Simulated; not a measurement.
# VO2: field gradients as cell or settings change, part 2 of 4

Aim: follow the field gradients at the nuclei of VO2 through further changes. The cell is an entry of the Crystallography Open Database (COD). Its positions were relaxed in an earlier run. Planned: ions relaxed at fixed cell; functional r2SCAN at the relaxed positions; a check of hubbard; a check of n_extra_bands with method with hubbard.

DFT, PBE, plane-wave PAW, default files, scalar-relativistic, as far as a step names no other. Earlier steps stand in the parts before.

**3. Functional r2SCAN at the relaxed positions**

Contents of input.yaml:

```yaml
crystal:
  lattice:
    - [6.015, -1.8465, 0.0]
    - [6.015, 1.8465, 0.0]
    - [-1.7803600742, 0.0, 6.1682021697]
  atoms:
    - { symbol: V, position: [0.8039411142, 0.8039411142, 0.7220041174], spin: 1.0 }
    - { symbol: V, position: [0.1960588858, 0.1960588858, 0.2779958826], spin: 1.0 }
    - { symbol: V, position: [0.9005390809, 0.9005390809, 0.2973193573], spin: 1.0 }
    - { symbol: V, position: [0.0994609191, 0.0994609191, 0.7026806427], spin: 1.0 }
    - { symbol: O, position: [0.6349626456, 0.6349626456, 0.7046689669] }
    - { symbol: O, position: [0.3650373544, 0.3650373544, 0.2953310331] }
    - { symbol: O, position: [0.8627947944, 0.8627947944, 0.9933525006] }
    - { symbol: O, position: [0.1372052056, 0.1372052056, 0.0066474994] }
    - { symbol: O, position: [0.9407217079, 0.9407217079, 0.6319640941] }
    - { symbol: O, position: [0.0592782921, 0.0592782921, 0.3680359059] }
    - { symbol: O, position: [0.7334699262, 0.7334699262, 0.3421015627] }
    - { symbol: O, position: [0.2665300738, 0.2665300738, 0.6578984373] }
magnetization:
  spin_polarized: true
kpoints:
  mp_grid: { grid: [10, 10, 6] }
scf:
  occupations: { method: fermi_dirac, width: 0.05 }
hamiltonian:
  xc: r2scan
  pseudopotentials: { kind: paw }
output:
  forces: true
  stress: true
  populations: true
  efg:
    quadrupole_moments_barn: { V: -0.052, O: -0.02558 }
    contact_densities: true
```

The run is started by

```console
> dft run input.yaml --threads 4 --pin off --max-ram 8192MiB --backend cpu --events-out ev --progress --plain --runs-dir out
```

The program printed:

```text
Warning: RAYON_NUM_THREADS=4 ignored (pool sized by the plan → 4); use --threads N
Engine: dft, x86_64-unknown-linux-gnu
Pseudopotentials: kind: paw
Pseudopotential: V, paw, valence charge 13, recommended cutoff 500 eV (meta_gga), V.paw
Pseudopotential: O, paw, valence charge 6, recommended cutoff 500 eV (meta_gga), O.paw
Functional definition: r2SCAN
  parameter k0 = 0.174
  parameter k1 = 0.065
  parameter a1 = 4.9479
  exchange = r2scan_x(k0 = k0, k1 = k1, a1 = a1)
  correlation = r2scan_c
Crystal: 12 atoms, lattice volume = 137.017 Å³
Basis set: ecut = 500 eV, 3465 PW (Γ), exchange–correlation on 192×192×192 points (64 copies of the dense FFT grid, shifted against one another)
Bands: 64, of which v1, the nominal top of the filled ones, is band 50 counted from 1 (49 counted from 0)
Symmetry: 4 space group operations
Space group: C2/m (ITA 12), of the structure as read, at distance tolerance 5.2e-5 Å
Magnetic group: BNS 12.58 (UNI 65), of the structure as read, at distance tolerance 5.2e-5 Å
k-points: 172 of 600
Non-local potential: V, projectors of the file, l = 0: 3, l = 1: 2, l = 2: 3, l = 3: 1
Non-local potential: O, projectors of the file, l = 0: 2, l = 1: 2, l = 2: 1
PAW form: soft (Blöchl's): semilocal exchange-correlation on the pseudo side does not see the compensation charge
PAW frozen core: V, regenerated for the run's functional (the file was generated under x = pbe(κ = 0.804, μ = 0.2195149727645171), c = pbe(β = 0.06672455060314922))
PAW frozen core: O, regenerated for the run's functional (the file was generated under x = pbe(κ = 0.804, μ = 0.2195149727645171), c = pbe(β = 0.06672455060314922))
PAW one-centre angular grid: V, 590 points (default); XC on 160 Gauss nodes
PAW one-centre angular grid: O, 302 points (default); XC on 160 Gauss nodes
Initial density: superposition of atomic densities (chi_scale 0.1, normalization cell, long waves kept (reshape's long-wave potential 0.09 eV rms))
Starting moments: Σ|m| = 4 μB on 4 of 12 sites
Initial wavefunctions: pseudopotential atomic-orbital guess
Functional: x = r2scan, c = r2scan; τ floored in thin density (d = 2e-4 eV/Å³)
SCF iter   1: F=—  HF=-16228.396374 eV  |F-HF|=—  |Δ(HF+E_count)|=         —  Δρ=3.58e-2 (↑3.26e-2 ↓3.58e-2)  dr2=5.13e0  dr2_τ=2.82e-1  dr2_m=3.57e-1  M=4.000 μB ∫|m|=4.624 μB  β_m=1.00  ethr=3.10e-3  ⟨swp⟩=5.9  Hψ=75128  notcnv=0
Mixer restart at iter 1: flushing history
preconditioner: auto → Kerker (q_TF=auto, 2.589 Å⁻¹)  [metal: Δε(μ)=0.002 eV  Ē_g=10.700 eV  σ=0.050 eV  W_gap=0.01  n_scr=40 (ndim 8)  ℏωp=26.2 eV  f_vac=0.052  D(μ)=6.59/eV (n_scr^D=60)]
spin=Collinear: Kerker preconditioning applied to the charge; magnetization (m = ρ↑ − ρ↓) channel mixes plain (no charge-response kernel on spin).
SCF iter   2: F=—  HF=-16227.374594 eV  |F-HF|=—  |Δ(HF+E_count)|=    1.02e0  Δρ=2.25e-2 (↑2.25e-2 ↓2.08e-2)  dr2=2.73e0  dr2_τ=3.35e-2  dr2_m=2.63e-2  M=4.000 μB ∫|m|=4.891 μB  β_m=1.00  ethr=3.10e-3  ⟨swp⟩=3.0  Hψ=46416  notcnv=0  defer=628  κ⁻¹=1.0e0(r=1)
SCF iter   3: F=—  HF=-16227.380601 eV  |F-HF|=—  |Δ(HF+E_count)|=   6.01e-3  Δρ=1.60e-2 (↑1.60e-2 ↓1.52e-2)  dr2=1.69e0  dr2_τ=1.53e-2  dr2_m=1.72e-3  M=4.000 μB ∫|m|=5.103 μB  β_m=1.00  ethr=2.73e-3  ⟨swp⟩=2.0  Hψ=25927  notcnv=0  defer=628  κ⁻¹=9.0e-2(r=2)
SCF iter   4: F=—  HF=-16227.800018 eV  |F-HF|=—  |Δ(HF+E_count)|=   4.19e-1  Δρ=8.57e-3 (↑8.57e-3 ↓8.35e-3)  dr2=8.18e-1  dr2_τ=3.14e-3  dr2_m=9.58e-4  M=4.000 μB ∫|m|=5.329 μB  β_m=1.00  ethr=1.69e-3  ⟨swp⟩=2.0  Hψ=31132  notcnv=0  defer=834  κ⁻¹=3.5e-2(r=3)
SCF iter   5: F=—  HF=-16227.523743 eV  |F-HF|=—  |Δ(HF+E_count)|=   2.76e-1  Δρ=5.93e-3 (↑5.93e-3 ↓5.64e-3)  dr2=2.37e-1  dr2_τ=3.70e-3  dr2_m=5.95e-4  M=4.000 μB ∫|m|=5.585 μB  β_m=1.00  ethr=8.18e-4  ⟨swp⟩=2.7  Hψ=39675  notcnv=0  defer=1584  κ⁻¹=3.4e-3(r=4)
SCF iter   6: F=—  HF=-16227.671961 eV  |F-HF|=—  |Δ(HF+E_count)|=         —  Δρ=4.40e-3 (↑4.40e-3 ↓3.38e-3)  dr2=1.21e-1  dr2_τ=1.23e-3  dr2_m=1.66e-3  M=4.000 μB ∫|m|=5.471 μB  β_m=1.00  ethr=2.37e-4  ⟨swp⟩=2.8  Hψ=40628  notcnv=0  defer=1671
Mixer restart at iter 6: flushing history
SCF iter   7: F=—  HF=-16227.698550 eV  |F-HF|=—  |Δ(HF+E_count)|=   2.66e-2  Δρ=2.75e-3 (↑2.75e-3 ↓2.55e-3)  dr2=8.09e-2  dr2_τ=4.15e-4  dr2_m=1.40e-4  M=4.000 μB ∫|m|=5.447 μB  β_m=1.00  ethr=1.21e-4  ⟨swp⟩=2.0  Hψ=25698  notcnv=0  defer=1671  κ⁻¹=1.0e0(r=1)
SCF iter   8: F=—  HF=-16227.726684 eV  |F-HF|=—  |Δ(HF+E_count)|=   2.81e-2  Δρ=1.43e-3 (↑1.43e-3 ↓1.43e-3)  dr2=4.00e-2  dr2_τ=1.07e-4  dr2_m=9.66e-5  M=4.000 μB ∫|m|=5.423 μB  β_m=1.00  ethr=8.09e-5  ⟨swp⟩=2.1  Hψ=32773  notcnv=0  defer=1671  κ⁻¹=3.7e-2(r=2)
SCF iter   9: F=—  HF=-16227.727431 eV  |F-HF|=—  |Δ(HF+E_count)|=   7.48e-4  Δρ=1.14e-3 (↑1.14e-3 ↓1.12e-3)  dr2=1.88e-2  dr2_τ=5.85e-5  dr2_m=4.33e-5  M=4.000 μB ∫|m|=5.431 μB  β_m=1.00  ethr=4.00e-5  ⟨swp⟩=1.6  Hψ=22556  notcnv=0  defer=1671  κ⁻¹=1.4e-2(r=3)
SCF iter  10: F=—  HF=-16227.725724 eV  |F-HF|=—  |Δ(HF+E_count)|=   1.71e-3  Δρ=9.55e-4 (↑8.11e-4 ↓9.55e-4)  dr2=5.35e-3  dr2_τ=4.07e-5  dr2_m=9.86e-5  M=4.000 μB ∫|m|=5.447 μB  β_m=1.00  ethr=1.88e-5  ⟨swp⟩=2.0  Hψ=34114  notcnv=0  defer=1674  κ⁻¹=9.5e-3(r=4)
SCF iter  11: F=—  HF=-16227.728108 eV  |F-HF|=—  |Δ(HF+E_count)|=   2.38e-3  Δρ=6.15e-4 (↑6.15e-4 ↓6.02e-4)  dr2=1.87e-3  dr2_τ=2.14e-5  dr2_m=1.38e-5  M=4.000 μB ∫|m|=5.433 μB  β_m=1.00  ethr=5.35e-6  ⟨swp⟩=2.3  Hψ=38810  notcnv=0  defer=1673  κ⁻¹=4.9e-3(r=5)
SCF iter  12: F=—  HF=-16227.730266 eV  |F-HF|=—  |Δ(HF+E_count)|=   2.16e-3  Δρ=2.59e-4 (↑2.51e-4 ↓2.59e-4)  dr2=2.95e-4  dr2_τ=4.59e-6  dr2_m=7.12e-6  M=4.000 μB ∫|m|=5.420 μB  β_m=1.00  ethr=1.87e-6  ⟨swp⟩=2.0  Hψ=35128  notcnv=0  defer=1673  κ⁻¹=9.7e-4(r=6)
SCF iter  13: F=—  HF=-16227.730500 eV  |F-HF|=—  |Δ(HF+E_count)|=   2.35e-4  Δρ=1.77e-4 (↑1.77e-4 ↓1.76e-4)  dr2=1.84e-4  dr2_τ=1.95e-6  dr2_m=3.68e-7  M=4.000 μB ∫|m|=5.421 μB  β_m=1.00  ethr=2.95e-7  ⟨swp⟩=2.6  Hψ=34920  notcnv=0  defer=1672  κ⁻¹=2.5e-4(r=7)
SCF iter  14: F=—  HF=-16227.730563 eV  |F-HF|=—  |Δ(HF+E_count)|=   6.31e-5  Δρ=8.36e-5 (↑8.28e-5 ↓8.36e-5)  dr2=6.17e-5  dr2_τ=5.90e-7  dr2_m=9.76e-7  M=4.000 μB ∫|m|=5.421 μB  β_m=1.00  ethr=1.84e-7  ⟨swp⟩=2.0  Hψ=37415  notcnv=0  defer=1670  κ⁻¹=6.0e-5(r=8)
SCF iter  15: F=—  HF=-16227.730594 eV  |F-HF|=—  |Δ(HF+E_count)|=   3.02e-5  Δρ=5.46e-5 (↑4.94e-5 ↓5.46e-5)  dr2=2.23e-5  dr2_τ=1.98e-7  dr2_m=1.26e-7  M=4.000 μB ∫|m|=5.420 μB  β_m=1.00  ethr=6.17e-8  ⟨swp⟩=2.0  Hψ=36146  notcnv=0  defer=1669  κ⁻¹=5.4e-5(r=8)
SCF iter  16: F=—  HF=-16227.730600 eV  |F-HF|=—  |Δ(HF+E_count)|=   6.54e-6  Δρ=4.03e-5 (↑4.03e-5 ↓3.65e-5)  dr2=5.56e-6  dr2_τ=9.39e-8  dr2_m=2.56e-7  M=4.000 μB ∫|m|=5.420 μB  β_m=1.00  ethr=2.23e-8  ⟨swp⟩=2.7  Hψ=40480  notcnv=0  defer=1669  κ⁻¹=5.2e-5(r=8)
SCF iter  17: F=—  HF=-16227.730601 eV  |F-HF|=—  |Δ(HF+E_count)|=   4.92e-7  Δρ=2.73e-5 (↑2.73e-5 ↓2.30e-5)  dr2=2.62e-6  dr2_τ=4.72e-8  dr2_m=5.59e-8  M=4.000 μB ∫|m|=5.421 μB  β_m=1.00  ethr=5.56e-9  ⟨swp⟩=2.5  Hψ=41346  notcnv=0  defer=1669  κ⁻¹=4.4e-5(r=8)
SCF iter  18: F=—  HF=-16227.730606 eV  |F-HF|=—  |Δ(HF+E_count)|=   5.20e-6  Δρ=1.56e-5 (↑1.51e-5 ↓1.56e-5)  dr2=1.12e-6  dr2_τ=1.75e-8  dr2_m=1.39e-8  M=4.000 μB ∫|m|=5.421 μB  β_m=1.00  ethr=2.62e-9  ⟨swp⟩=1.6  Hψ=30148  notcnv=0  defer=1669  κ⁻¹=9.9e-5(r=8)
SCF iter  19: F=—  HF=-16227.730608 eV  |F-HF|=—  |Δ(HF+E_count)|=   1.70e-6  Δρ=9.80e-6 (↑9.80e-6 ↓6.76e-6)  dr2=2.26e-7  dr2_τ=4.53e-9  dr2_m=2.52e-8  M=4.000 μB ∫|m|=5.421 μB  β_m=1.00  ethr=1.12e-9  ⟨swp⟩=2.7  Hψ=37533  notcnv=0  defer=1669  κ⁻¹=2.3e-5(r=8)
SCF iter  20: F=—  HF=-16227.730608 eV  |F-HF|=—  |Δ(HF+E_count)|=   1.62e-7  Δρ=6.97e-6 (↑6.97e-6 ↓4.87e-6)  dr2=1.38e-7  dr2_τ=2.12e-9  dr2_m=4.22e-9  M=4.000 μB ∫|m|=5.421 μB  β_m=1.00  ethr=2.26e-10  ⟨swp⟩=2.0  Hψ=31072  notcnv=0  defer=1669  κ⁻¹=5.2e-5(r=8)
SCF iter  21: F=—  HF=-16227.730608 eV  |F-HF|=—  |Δ(HF+E_count)|=   1.10e-7  Δρ=3.96e-6 (↑3.96e-6 ↓3.73e-6)  dr2=5.62e-8  dr2_τ=1.00e-9  dr2_m=5.24e-10  M=4.000 μB ∫|m|=5.421 μB  β_m=1.00  ethr=1.38e-10  ⟨swp⟩=2.1  Hψ=30256  notcnv=0  defer=1669  κ⁻¹=5.1e-5(r=8)
SCF iter  22: F=-16227.730608 eV  HF=-16227.730608 eV  |F-HF|=1.49e-8  |Δ(HF+E_count)|=   4.21e-8  Δρ=3.07e-6 (↑3.07e-6 ↓2.16e-6)  dr2=3.20e-8  dr2_τ=5.13e-10  dr2_m=9.13e-10  M=4.000 μB ∫|m|=5.421 μB  ethr=5.62e-11  ⟨swp⟩=7.5  Hψ=85064  notcnv=0
SCF 1 converged in 22 iterations: F = -16227.730608 eV  dr2 = 3.20e-8
this state was not tested for a lower state beside it, because the mixer in use, unlike msr1, does not test its closes by its own steps (another_mixer; see scf.mixing.algorithm and scf.lower_state_search)
SCF converged after 22 iterations
Magnetization: 4.0000 μB (52.0000 up, 48.0000 down)
Absolute magnetization: 5.4209 μB (∫|ρ↑−ρ↓|, with the PAW one-centre terms)
Spin contamination: 0.1360 ħ² per cell (⟨S²⟩ above its minimum at these occupations)
Per-site moments (μB) at R_I (Å): [(0.7004545712982356, 0.6966199487562076), (0.7004545712982361, 0.6966199487562079), (0.9662749235383334, 0.7574699974908365), (0.9662749235383341, 0.7574699974908372), (-0.08231608441553936, 0.7814783640193061), (-0.08231608441553943, 0.781478364019306), (-0.13640095030991073, 0.6966199487562076), (-0.1364009503099108, 0.6966199487562079), (-0.06510014576603486, 0.7574699974908372), (-0.06510014576603519, 0.7574699974908365), (-0.026257949671443653, 0.7911790187545047), (-0.026257949671443584, 0.791179018754505)]
Free energy (F): -16227.730608 eV
Harris-Foulkes:  -16227.730608 eV  (|F-HF|=1.49e-8)
Internal energy: -16227.692361 eV  (E = F + TS)
E sigma→0 (E₀):  -16227.711484 eV
Entropy (-TS):   -0.038247 eV (-3.187 meV/atom)
Fermi energy:    8.638992 eV
--- Per-component energies (eV) ---
  E_band       = -1211.023450
  E_kinetic    = 2744.984873
  E_local      = -9098.056059  (includes V_loc(G=0)·N_el)
  E_nonlocal   = 181.618735
  E_hartree    = 3765.177375
  E_xc         = -1091.567451
  E_vxc        = -1579.431469  (∫ρ·V_xc dr)
  E_paw        = -5754.039416  (= ΣΔE_a)
  E_vpaw       = -1094.200859  (= ΣTr[D̂ρ^β])
  E_aug_tail   = 0.008938  (compensation charges beyond the density's cutoff)
  E_vtau       = 103.695046  (kinetic-family band-sum trace: ∫τ·v_τ [+ j·A + Jᵃ·Aᵃ] dr)
  E_ewald      = -6974.500704
  E_core_change = -1.318651  (= ΣΔE_core)
  E_smearing   = -0.038247  (= −TS)
  E_closure    = 0.000000  (closes the sum)
  Σ components = -16227.730608   (vs F -16227.730608, Δ=0.00e0)
--- Forces (eV/Å), atoms counted from 1 ---
  atom   1  V      0.00857327     0.00000000     0.35934518
  atom   2  V     -0.00857327     0.00000000    -0.35934518
  atom   3  V      0.02669740     0.00000000     0.26753165
  atom   4  V     -0.02669740     0.00000000    -0.26753165
  atom   5  O      0.03128175     0.00000000    -0.00242447
  atom   6  O     -0.03128175     0.00000000     0.00242447
  atom   7  O     -0.08117539     0.00000000    -0.48739417
  atom   8  O      0.08117539     0.00000000     0.48739417
  atom   9  O      0.06749787     0.00000000    -0.08542996
  atom  10  O     -0.06749787     0.00000000     0.08542996
  atom  11  O      0.00766548     0.00000000     0.07081147
  atom  12  O     -0.00766548     0.00000000    -0.07081147
  max |Σ_I F_I| component: 9.71e-17 eV/Å
--- Stress (GPa, compression-positive) ---
       -3.864824       0.000000      -1.196157
        0.000000      -4.133702       0.000000
       -1.196237       0.000000      -4.869090
  P = ⅓ Tr σ = -4.2892 GPa (-42.892 kbar)
--- PAW observables at the nuclei: V_zz in 10²¹ V/m², potentials from the cell's mean, atoms counted from 1 ---
  atom   1  V  V_zz =    +4.141265   η = 0.3607   by run symmetry: allowed   C_q = -5.2070 MHz
            electrostatic potential = -2687.273062 V   contact ρ = 65940.377304 e/Å³   contact ρ_s (e/Å³): all electrons -0.697609, valence +1.211376
  atom   2  V  V_zz =    +4.141265   η = 0.3607   by run symmetry: allowed   C_q = -5.2070 MHz
            electrostatic potential = -2687.273062 V   contact ρ = 65940.377304 e/Å³   contact ρ_s (e/Å³): all electrons -0.697609, valence +1.211376
  atom   3  V  V_zz =    -1.942773   η = 0.2537   by run symmetry: allowed   C_q = +2.4428 MHz
            electrostatic potential = -2687.496360 V   contact ρ = 65937.133491 e/Å³   contact ρ_s (e/Å³): all electrons -0.881938, valence +1.539681
  atom   4  V  V_zz =    -1.942773   η = 0.2537   by run symmetry: allowed   C_q = +2.4428 MHz
            electrostatic potential = -2687.496360 V   contact ρ = 65937.133491 e/Å³   contact ρ_s (e/Å³): all electrons -0.881938, valence +1.539681
  atom   5  O  V_zz =    -2.707659   η = 0.8948   by run symmetry: allowed   C_q = +1.6747 MHz
            electrostatic potential = -622.695772 V   contact ρ = 2152.508485 e/Å³   contact ρ_s (e/Å³): all electrons -0.138121, valence -0.311877
  atom   6  O  V_zz =    -2.707659   η = 0.8948   by run symmetry: allowed   C_q = +1.6747 MHz
            electrostatic potential = -622.695772 V   contact ρ = 2152.508485 e/Å³   contact ρ_s (e/Å³): all electrons -0.138121, valence -0.311877
  atom   7  O  V_zz =    -1.398585   η = 0.5356   by run symmetry: allowed   C_q = +0.8651 MHz
            electrostatic potential = -622.363409 V   contact ρ = 2154.149285 e/Å³   contact ρ_s (e/Å³): all electrons -0.299592, valence -0.605842
  atom   8  O  V_zz =    -1.398585   η = 0.5356   by run symmetry: allowed   C_q = +0.8651 MHz
            electrostatic potential = -622.363409 V   contact ρ = 2154.149285 e/Å³   contact ρ_s (e/Å³): all electrons -0.299592, valence -0.605842
  atom   9  O  V_zz =    +2.053896   η = 0.5137   by run symmetry: allowed   C_q = -1.2704 MHz
            electrostatic potential = -622.566850 V   contact ρ = 2152.510282 e/Å³   contact ρ_s (e/Å³): all electrons -0.149201, valence -0.289504
  atom  10  O  V_zz =    +2.053896   η = 0.5137   by run symmetry: allowed   C_q = -1.2704 MHz
            electrostatic potential = -622.566850 V   contact ρ = 2152.510282 e/Å³   contact ρ_s (e/Å³): all electrons -0.149201, valence -0.289504
  atom  11  O  V_zz =    +3.141301   η = 0.4355   by run symmetry: allowed   C_q = -1.9430 MHz
            electrostatic potential = -622.605222 V   contact ρ = 2152.005462 e/Å³   contact ρ_s (e/Å³): all electrons -0.012462, valence -0.069763
  atom  12  O  V_zz =    +3.141301   η = 0.4355   by run symmetry: allowed   C_q = -1.9430 MHz
            electrostatic potential = -622.605222 V   contact ρ = 2152.005462 e/Å³   contact ρ_s (e/Å³): all electrons -0.012462, valence -0.069763
--- Band table (eV; the first three rows and the last of 344) ---
  k-point 0 ↑: bands = ["-60.1320", "-60.1277", "-60.0265", "-60.0186", "-33.0136", "-32.9707", "-32.8564", "-32.8464", "-32.7804", "-32.7680", "-32.7417", "-32.7261", "-32.7201", "-32.6835", "-32.6827", "-32.6751", "-12.4265", "-11.6239", "-11.1856", "-11.1189", "-10.9391", "-10.9333", "-10.8901", "-10.7576", "1.5621", "1.7942", "1.9835", "2.0714", "2.3109", "2.3877", "2.6396", "2.7599", "3.0774", "3.3305", "3.7202", "4.0429", "4.1838", "4.5689", "4.6027", "4.7226", "4.7327", "5.0487", "5.0532", "5.2712", "5.3202", "5.4526", "5.9571", "6.0700", "7.6888", "7.9937", "8.2839", "8.4183", "8.5636", "8.8110", "9.6757", "9.7424", "9.9027", "10.1078", "10.4150", "10.6275", "10.8592", "11.1979", "11.6404", "11.6990"]
  k-point 1 ↑: bands = ["-60.1320", "-60.1278", "-60.0265", "-60.0185", "-33.0122", "-32.9710", "-32.8550", "-32.8465", "-32.7800", "-32.7684", "-32.7430", "-32.7257", "-32.7205", "-32.6846", "-32.6823", "-32.6756", "-12.3981", "-11.6459", "-11.2348", "-11.0829", "-10.9508", "-10.9375", "-10.8773", "-10.7520", "1.6132", "1.7603", "1.9740", "1.9786", "2.3065", "2.5864", "2.6418", "2.7324", "3.0865", "3.1883", "3.7738", "4.1998", "4.2176", "4.4654", "4.4929", "4.7560", "4.8121", "4.9685", "5.0554", "5.2604", "5.3547", "5.4979", "5.9126", "6.0051", "7.7541", "8.0297", "8.2805", "8.4435", "8.4990", "8.7703", "9.6333", "9.7631", "9.8771", "10.1059", "10.4634", "10.6226", "10.8790", "11.0758", "11.6336", "11.7000"]
  k-point 2 ↑: bands = ["-60.1319", "-60.1278", "-60.0266", "-60.0185", "-33.0099", "-32.9709", "-32.8521", "-32.8470", "-32.7790", "-32.7695", "-32.7458", "-32.7247", "-32.7213", "-32.6865", "-32.6820", "-32.6762", "-12.3333", "-11.6996", "-11.2887", "-11.0656", "-10.9559", "-10.9406", "-10.8626", "-10.7407", "1.6940", "1.7305", "1.8709", "1.9557", "2.3286", "2.6453", "2.6736", "2.8122", "3.1124", "3.1806", "3.9077", "4.0132", "4.2475", "4.3600", "4.4130", "4.6813", "4.9980", "5.0084", "5.0577", "5.2760", "5.3862", "5.5816", "5.7568", "5.9362", "7.9191", "8.1249", "8.2763", "8.3430", "8.4506", "8.6510", "9.6261", "9.7361", "9.8506", "10.1011", "10.5404", "10.6141", "10.6770", "11.0655", "11.6309", "11.7138"]
  k-point 171 ↓: bands = ["-58.8180", "-58.8140", "-58.3708", "-58.3617", "-31.9981", "-31.9568", "-31.4262", "-31.4116", "-31.3185", "-31.3112", "-31.2463", "-31.2316", "-31.1111", "-31.0687", "-30.8220", "-30.7777", "-12.1411", "-11.9280", "-11.3966", "-11.3388", "-11.1790", "-11.0435", "-11.0359", "-10.9492", "1.8796", "2.0222", "2.1593", "2.3726", "2.4424", "2.4892", "2.7740", "3.0372", "3.1218", "3.5544", "3.9654", "4.0523", "4.2321", "4.2340", "4.5991", "4.7127", "4.7922", "4.7963", "4.8298", "5.0497", "5.3391", "5.7001", "5.8473", "5.9171", "9.8517", "10.0176", "10.1634", "10.3068", "10.3465", "10.3985", "10.8834", "11.1320", "11.1797", "11.2675", "11.4552", "11.6634", "11.6724", "11.7347", "11.7538", "11.8669"]
--- Löwdin populations: 12 sites ---
  site symbol       q [e]    m [muB]
     0      V     11.5742     1.0450
     1      V     11.5742     1.0450
     2      V     11.5779     1.3328
     3      V     11.5779     1.3328
     4      O      6.6978    -0.1018
     5      O      6.6978    -0.1018
     6      O      6.5313    -0.1815
     7      O      6.5313    -0.1815
     8      O      6.6819    -0.0850
     9      O      6.6819    -0.0850
    10      O      6.7704    -0.0308
    11      O      6.7704    -0.0308
  spilling = 0.003331 (of n_electrons = 100.000000)
```

Wall time 82 s (4 threads of AMD EPYC 9R45 (Zen 5), shared host); peak memory 2.8 GiB.

At the end: no gap over 0.1 eV on the mesh, largest force 0.494 eV/Å, pressure -4.3 GPa, net moment 4.00 μB.

Beside the values of step 2 (V_zz in 10²¹ V/m²):

```csv
site,atoms,"V_zz, PBE relaxed","V_zz, r2SCAN","η, PBE relaxed","η, r2SCAN","m, PBE relaxed (μB)","m, r2SCAN (μB)"
V1,"1, 2",2.85,4.14,0.49,0.36,0.65,0.70
V3,"3, 4",1.77,-1.94,0.23,0.25,0.91,0.97
O5,"5, 6",-2.74,-2.71,0.84,0.89,-0.05,-0.08
O7,"7, 8",-1.13,-1.40,0.99,0.54,-0.09,-0.14
O9,"9, 10",2.05,2.05,0.21,0.51,-0.05,-0.07
O11,"11, 12",2.93,3.14,0.48,0.44,-0.02,-0.03
```

The cutoff follows the datasets, from 420 to 500 eV.

[end of part 2 of 4]
